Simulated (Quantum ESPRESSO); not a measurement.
**MnO: equation of state with PBEsol**

Crystal: MnO.

```
CELL_PARAMETERS angstrom
0.00000 2.22391 2.22391
2.22391 0.00000 2.22391
2.22391 2.22391 0.00000
ATOMIC_POSITIONS crystal
Mn 0.00000 0.00000 0.00000
O 0.50000 0.50000 0.50000
```

The cell is a database's computed one.

```
Program             : Quantum ESPRESSO 7.5
Task                : equation of state
Functional          : PBEsol
Potentials or basis : GBRV 1.5 PBEsol
Cutoff              : 612 eV
Density cutoff      : 4898 eV
k mesh              : 10 × 10 × 10
Occupations         : fermi-dirac, width 0.05 eV
Spin                : collinear spin, ferromagnetic start
Starting moments    : [4.0, 0.0] μB
Mixing beta         : 0.3
Most SCF iterations : 120
SCF threshold       : 4e-10 Ry
```

* Equilibrium volume: 10.10 Å³/atom (rough: see the caveat)
* Bulk modulus: 58 GPa (rough)

Energy against volume, from the lowest point:
```
volume (Å³/atom)  energy (meV/atom)
          10.339               0.00
          10.559               3.05
          10.779               8.74
          10.999              16.39
          11.219              26.99
          11.439              40.56
          11.659              56.36
```

All runs of the series together: 73 s on 2 threads of Intel(R) Xeon(R) Platinum 8488C (Sapphire Rapids), on a shared host.

Caveat: the fit is doubtful: noisy points or a state that changes with volume; the minimum lies near or beyond the end of the volumes run.
